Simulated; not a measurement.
# SnSb: zone-centre modes

The calculation used an electronic-structure code, DFT LDA, scalar-relativistic, plane waves, PAW. Cutoff 420 eV, 12×12×12 k-points (Γ-centred), Fermi-Dirac smearing of 0.15 eV. No spin polarisation. Phonons by linear response, acoustic sum rule imposed.

Relaxed structure:
```
CELL_PARAMETERS angstrom
0.00000 3.02175 3.02175
3.02175 0.00000 3.02175
3.02175 3.02175 0.00000
ATOMIC_POSITIONS crystal
Sn 0.00000 0.00000 0.00000
Sb 0.50000 0.50000 0.50000
```

In a metal, frequencies and elastic constants depend on the k mesh and the smearing, soft modes and shear constants most.

Optical modes at Γ; i marks an imaginary frequency:
| frequency (meV) | degeneracy |
| --- | --- |
| 10.6 | 3 |

All 3 optical modes at Γ are real: no displacement of atoms at fixed cell lowers the energy to second order. Strains and modes at other wave vectors aren't tested by this run.

Cost: 1 run of about 0.6 core-minutes, on Intel Xeon Platinum 8488C (Sapphire Rapids) (shared hosts).